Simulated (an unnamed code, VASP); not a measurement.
Given: the input of a run of the unnamed code on C.

input.yaml

```yaml
crystal:
  lattice:
    - [2.1273203072, -1.22828244, 0.0]
    - [2.1273203072, 1.22828244, 0.0]
    - [-1.3790696309, 0.0, 3.5028300786]
  atoms:
    - { symbol: C, position: [0.151533, 0.185767, 1.002071] }
    - { symbol: C, position: [0.837684, 0.84088, 0.006524] }
kpoints:
  mp_grid: { grid: [13, 13, 8] }
scf:
  occupations: { method: fermi_dirac, width: 0.05 }
hamiltonian:
  xc: pbe
  pseudopotentials: { kind: all_electron, lapw: { basis_error: 0.001 } }
output:
  forces: true
  stress: true
  eigenvalues: true
  populations: true
```

Potentials or basis: all-electron LAPW, scalar-relativistic.

The run is started by

```bash
$ dft run input.yaml --threads 1 --pin off --max-ram 3072MiB --backend cpu --events-out ev --progress --plain --runs-dir out
```

**Question.** Translate it to VASP 6.6.1. Potentials there: VASP PAW PBE potentials, release 64 (C).

**Answer.** As run (the cutoff follows the program's own potentials):

Contents of INCAR:

```
SYSTEM = C
PREC = Accurate
ENCUT = 520
EDIFF = 1E-6
ISMEAR = -1
SIGMA = 0.05
LREAL = .False.
LASPH = .True.
NELM = 100
ALGO = Normal
ISIF = 2
LWAVE = .False.
LCHARG = .False.
GGA = PE
NBANDS = 11
```

The input KPOINTS:

```
Automatic mesh
0
Gamma
  13 13 8
  0 0 0
```

Contents of POSCAR:

```
C
1.0
    2.1273203072     -1.2282824400      0.0000000000
    2.1273203072      1.2282824400      0.0000000000
   -1.3790696309      0.0000000000      3.5028300786
C
2
Direct
    0.1515330000      0.1857670000      1.0020710000
    0.8376840000      0.8408800000      0.0065240000
```

Potentials or basis: VASP PAW PBE potentials, release 64 (C).

Launch:

```console
$ cat potpaw_PBE.64/C/POTCAR > POTCAR
$ mpirun -np 1 vasp_std > vasp.out
```

Both were run:

|  | VASP | unnamed code | unnamed code less VASP |
| --- | --- | --- | --- |
| gap on the k mesh at the Fermi level (eV) | 0.50 | 0.50 | 0.000 |
| least direct gap on the mesh (eV) | 0.50 | 0.50 | 0.000 |
| pressure (GPa) | 4.9 | 4.4 | -0.49 |
| largest component of the traceless stress (GPa) | 4.27 | 4.19 | -0.084 |
| rms of the force components (eV/Å) | 1.239 | 1.237 | -0.0023 |

Atom by atom the forces differ by 0.003 eV/Å (rms over components). The unnamed code ran all-electron here, so the differences hold the error of VASP's frozen core and of both bases.

Caveats: an odd mesh through Γ misses points on the zone boundary, where band edges often lie; forces of over 1 eV/Å show positions far from the minimum, so gaps and moduli don't describe the material at rest (VASP).

Run times:

- unnamed code: 123 s of wall time on 1 thread of an Intel Xeon at 2.5 GHz (Skylake/Cascade Lake), started by `dft run input.yaml --threads 1 --pin off --max-ram 3072MiB --backend cpu --events-out ev --progress --plain --runs-dir out`.

Each time is that of a single run on a shared host, so it is rough. A time includes anything else that the run computed. The unnamed code was a development build. These times show the scale of the cost.
